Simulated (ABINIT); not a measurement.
Crystal: Ti2C.

```
CELL_PARAMETERS angstrom
1.54070 0.88952 4.81377
-1.54070 0.88952 4.81377
0.00000 -1.77905 4.81377
ATOMIC_POSITIONS crystal
Ti 0.75450 0.75450 0.75450
Ti 0.24550 0.24550 0.24550
C 0.50000 0.50000 0.50000
```

The cell comes from a database or a generator and needn't be the stable form of this composition.

Base run:

| Item | Value |
| --- | --- |
| Program | ABINIT 10.8.3 (patched build) |
| Functional | BLYP |
| Potentials or basis | JTH PAW PBE v2.0 |
| Cutoff | 626 eV |
| k mesh | 10 × 10 × 10 |
| Occupations | fermi-dirac, width 0.05 eV |
| Spin | no spin polarisation |

Its results: band gap on the k mesh none (metal or under the smearing width); pressure 6.5 GPa; largest force 0.260 eV/Å.

Task: The run is repeated on the same cell with these changes: functional from BLYP to PBEsol. What comes out?

Result: Band gap on the k mesh none (metal or under the smearing width); pressure -4.1 GPa; largest force 0.133 eV/Å.

PBEsol binds more tightly than BLYP, so the same cell stands under less pressure.

Caveats: the PAW data sets were made with another functional, which shifts forces and pressure a little.

Wall times with 3 atoms in the input: PBEsol single point, 4.2 min; BLYP single point, 4.4 min. They ran on one thread of Arm Neoverse V1. Launch command: `abinit run.abi > log 2>&1`. The times give a sense of scale, and aren't a controlled comparison. The hosts were shared with other jobs, which can slow a run.
